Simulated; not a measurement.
The system is GdP.

```
Gd P
1.0
     0.00000    2.86994    2.86994
     2.86994    0.00000    2.86994
     2.86994    2.86994    0.00000
Gd P
1 1
Direct
  0.00000 0.00000 0.00000
  0.50000 0.50000 0.50000
```

The cell comes from a database or a generator and needn't be the stable form of this composition.

- Program: an electronic-structure code
- Task: relaxation of cell and atoms
- Functional: PBEsol
- Dispersion: D3(BJ)-ATM
- Potentials or basis: built-in PAW
- Cutoff: 420 eV (not typed: the program's choice for these potentials)
- k mesh: 8 × 8 × 8
- Occupations: fermi-dirac, width 0.05 eV
- Spin: collinear spin, ferromagnetic start
- Starting moments: [7.0, 0.0] μB

At the start: volume 23.64 Å³/atom.

Q: Where does the relaxation end?

A: It ends after 6 steps and the volume is 21.81 Å³/atom (-7.7 %); space group Fm-3m (No. 225, to 0.05 Å); moment 6.97 μB per cell.

Step by step:
| step | energy change (eV) | largest force (eV/Å) | volume (Å³) |
| --- | --- | --- | --- |
| 1 | 0.0000 | 0.0000 | 47.28 |
| 2 | -0.0159 | 0.0000 | 40.69 |
| 3 | -0.0768 | 0.0000 | 43.95 |
| 4 | -0.0775 | 0.0000 | 43.65 |
| 5 | -0.0775 | 0.0000 | 43.63 |
| 6 | -0.0770 | 0.0000 | 43.63 |

Final structure:
```yaml
crystal:
  lattice:
    - [0.00000, 2.79406, 2.79406]
    - [2.79406, 0.00000, 2.79406]
    - [2.79406, 2.79406, 0.00000]
  atoms:
    - { symbol: Gd, position: [0.00000, 0.00000, 0.00000] }
    - { symbol: P, position: [0.50000, 0.50000, 0.50000] }
```

Caveat: the plane-wave basis is chosen anew once the cell has moved, so the energies of steps on either side of that aren't comparable; a cell with one magnetic atom can't hold antiferromagnetic order, which such compounds often take; without U or exact exchange the f levels are misplaced, which can shift volumes; pairwise dispersion overbinds metals, which lowers pressure and volume; the PAW data sets come from PBE, with cores solved anew for the run's functional, which leaves a small shift of forces and pressure.

The run behind this (2 atoms in its input) needed 13 s of wall time on 2 threads of Arm Neoverse V1, with a peak memory of 0.36 GiB. Command: `dft run input.yaml --threads 2 --pin off --max-ram 5632MiB --backend cpu --events-out ev --progress --plain --runs-dir out`. The host was shared, and the program was a development build.
